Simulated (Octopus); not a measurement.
The system is AlIr.

```
Ir Al
1.0
     2.99455    0.00000    0.00000
     0.00000    2.99455    0.00000
     0.00000    0.00000    2.99455
Ir Al
1 1
Direct
  0.50000 0.50000 0.50000
  0.00000 0.00000 0.00000
```

The cell comes from a database or a generator and needn't be the stable form of this composition.

```yaml
Program: Octopus 16.4
Task: single point
Functional: PBE
Potentials_or_basis: pseudodojo_pbe (PseudoDojo 0.5, PBE)
Grid_spacing: 0.130 Å
k_mesh: 9 × 9 × 9
Occupations: fermi-dirac, width 0.05 eV
Spin: no spin polarisation
```

On this cell: largest force zero by symmetry; band gap on the k mesh none (metal or under the smearing width).

The same run follows on a disturbed copy (atoms moved at random, drawn with an rms of 0.05 Å):

```
Ir Al
1.0
     2.99455    0.00000    0.00000
     0.00000    2.99455    0.00000
     0.00000    0.00000    2.99455
Ir Al
1 1
Cartesian
  1.5367 1.5079 1.4555
  0.0409 -0.0012 0.0014
```

Problem. What does the disturbed cell give?

Solution. The energy (extrapolated to zero smearing) moves by +3.9 meV/atom; largest force 0.337 eV/Å; band gap on the k mesh none (metal or under the smearing width).

Forces on the atoms (eV/Å):
```
Ir   0.012 -0.089  0.324
Al  -0.012  0.089 -0.324
```

Of two timed runs behind this (PBE single point; inputs of 2 atoms), the shorter took 3.1 min of wall time and the longer 27 min, on one thread of Intel Xeon Platinum 8259CL (Skylake/Cascade Lake). Launch command: `OMP_NUM_THREADS=1 octopus > out.log`. The hosts were shared, so the times are rough.
